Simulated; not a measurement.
Set up this calculation, as the native input.

| Item | Value |
| --- | --- |
| Task | single point |
| Functional | PBE |
| Potentials or basis | built-in PAW |
| Cutoff | 420 eV (not typed: the program's choice for these potentials) |
| k mesh | 9 × 9 × 5 |
| Occupations | gaussian, width 0.1 eV |
| Spin | no spin polarisation |

The system is TiS2.

```
Ti S
1.0
     3.41200    0.00000    0.00000
    -1.70600    2.95488    0.00000
     0.00000    0.00000    5.69500
Ti S
1 2
Direct
  0.00000 0.00000 0.00000
  0.66667 0.33333 0.75000
  0.33333 0.66667 0.25000
```

The input as run:

input.yaml

```yaml
crystal:
  lattice:
    - [3.412, 0.0, 0.0]
    - [-1.706, 2.9548786777, 0.0]
    - [0.0, 0.0, 5.695]
  atoms:
    - { symbol: Ti, position: [0.0, 0.0, 0.0] }
    - { symbol: S, position: [0.6666666667, 0.3333333333, 0.75] }
    - { symbol: S, position: [0.3333333333, 0.6666666667, 0.25] }
hamiltonian:
  xc: pbe
  pseudopotentials: { kind: paw }
kpoints:
  mp_grid: { grid: [9, 9, 5] }
scf:
  occupations: { method: gaussian, width: 0.1 }
output:
  forces: true
  stress: true
  eigenvalues: true
```

Potentials or basis: built-in PAW.

Run with:

```sh
$ dft run input.yaml --threads 2 --pin off --max-ram 5632MiB --backend cpu --events-out ev --progress --plain --runs-dir out
```

Results of the run:

The pressure is 0.4 GPa. The largest force is 0.135 eV/Å and the band gap on the k mesh is none (metal or under the smearing width).

Run time: 0.87 s on 2 threads of Intel(R) Xeon(R) Platinum 8488C (Sapphire Rapids), with other jobs on the host, peak memory 0.4 GiB.
